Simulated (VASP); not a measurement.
# Ta3Sb under changes of volume

One of the cells (18.608 Å³/atom); the others are scaled copies at fixed shape and fractional positions:

```
Ta Sb
1.0
     5.29987    0.00000    0.00000
     0.00000    5.29987    0.00000
     0.00000    0.00000    5.29987
Ta Sb
6 2
Cartesian
  0.0000 2.6499 1.3250
  0.0000 2.6499 3.9749
  2.6499 1.3250 0.0000
  3.9749 0.0000 2.6499
  2.6499 3.9749 0.0000
  1.3250 0.0000 2.6499
  2.6499 2.6499 2.6499
  0.0000 0.0000 0.0000
```

- Program: VASP 6.6.1
- Functional: PBE
- Potentials or basis: VASP PAW PBE potentials, release 64 (Ta_pv, Sb)
- Cutoff: 520 eV
- k mesh: 5 × 5 × 5
- Occupations: fermi-dirac, width 0.05 eV
- Spin: no spin polarisation

| volume (Å³/atom) | energy over the lowest point (meV/atom) | pressure (GPa) |
| --- | --- | --- |
| 17.149 | 77.96 | 18.3 |
| 17.514 | 42.33 | 13.0 |
| 17.879 | 18.22 | 8.2 |
| 18.608 | 0.00 | 0.0 |
| 18.973 | 3.86 | -3.4 |
| 19.338 | ? | ? |

**Question.** What does the run at 19.338 Å³/atom give?

**Answer.** Energy over the lowest point 15.21 meV/atom; pressure -6.6 GPa.

Worked out: A Birch-Murnaghan fit of order 3 (a polynomial in V^(-2/3)) to the other rows has its minimum at 18.62 Å³/atom with B0 = V·E''(V) = 186 GPa and B' = 4.4. It gives 15.23 meV/atom at 19.338 Å³/atom, against the run's 15.21, and -dE/dV = -6.5 GPa, against -6.6.

Energies are extrapolated to zero smearing.

Cost: 6 timed runs behind this (PBE equation of state; inputs of 8 atoms) took 56 to 80 s of wall time each (median 67 s), on one MPI rank of Intel Xeon Platinum 8488C (Sapphire Rapids). Launch command: `mpirun -np 1 vasp_std > vasp.out`. The hosts were shared, so the times are rough.
